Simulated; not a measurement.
Crystal: MnPd.

```xyz
2
Lattice="2.8770 0.0000 0.0000 0.0000 2.8770 0.0000 0.0000 0.0000 3.5850" Properties=species:S:1:pos:R:3 pbc="T T T"
Pd    1.4385    1.4385    1.7925
Mn    0.0000    0.0000    0.0000
```

```yaml
Program: an electronic-structure code
Task: relaxation of cell and atoms
Functional: PBE0
Potentials_or_basis: built-in PAW
Cutoff: "420 eV (not typed: the program's choice for these potentials)"
k_mesh: 5 × 5 × 4
Occupations: fermi-dirac, width 0.05 eV
Spin: collinear spin, ferromagnetic start
Starting_moments: "[0.0, 4.0] μB"
```

At the start: volume 14.84 Å³/atom.

**Question.** How do energy, volume and symmetry change on relaxing?

**Answer.** It ends after 7 steps and the volume is 15.52 Å³/atom (+4.6 %); space group P4/mmm (No. 123, to 0.05 Å); moment 4.70 μB per cell.

The path:
```csv
step,energy change (eV),largest force (eV/Å),volume (Å³)
1,0.0000,0.0000,29.67
2,-0.0940,0.0000,31.38
3,-0.0988,0.0000,31.15
4,-0.0991,0.0000,31.06
5,-0.1008,0.0000,31.06
6,-0.1009,0.0000,31.04
7,-0.1009,0.0000,31.04
```

Final structure:
```cif
data_structure
_symmetry_space_group_name_H-M 'P 1'
_symmetry_Int_Tables_number 1
_cell_length_a 3.0268
_cell_length_b 3.0268
_cell_length_c 3.3882
_cell_angle_alpha 90.000
_cell_angle_beta 90.000
_cell_angle_gamma 90.000
_cell_volume 31.04
loop_
_atom_site_label
_atom_site_type_symbol
_atom_site_fract_x
_atom_site_fract_y
_atom_site_fract_z
_atom_site_occupancy
Pd1 Pd 0.50000 0.50000 0.50000 1
Mn1 Mn 0.00000 0.00000 0.00000 1
```

Caveat: the k mesh is coarse (spacing up to 0.44 Å⁻¹), so the values aren't converged, least of all with exact exchange; the magnetic or orbital state may not be the lowest; the plane-wave basis is chosen anew once the cell has moved, so the energies of steps on either side of that aren't comparable; the PAW data sets come from PBE, with cores solved anew for the run's functional, which leaves a small shift of forces and pressure.

Cost: the PBE0 cell relaxation behind this (2 atoms in its input) took 2.2 min (wall time) on 2 threads of Intel Xeon Platinum 8488C (Sapphire Rapids), with a peak memory of 0.94 GiB. Launch command: `dft run input.yaml --threads 2 --pin off --max-ram 5632MiB --backend cpu --events-out ev --progress --plain --runs-dir out`. The host was shared, so the time is rough. The program was a development build.
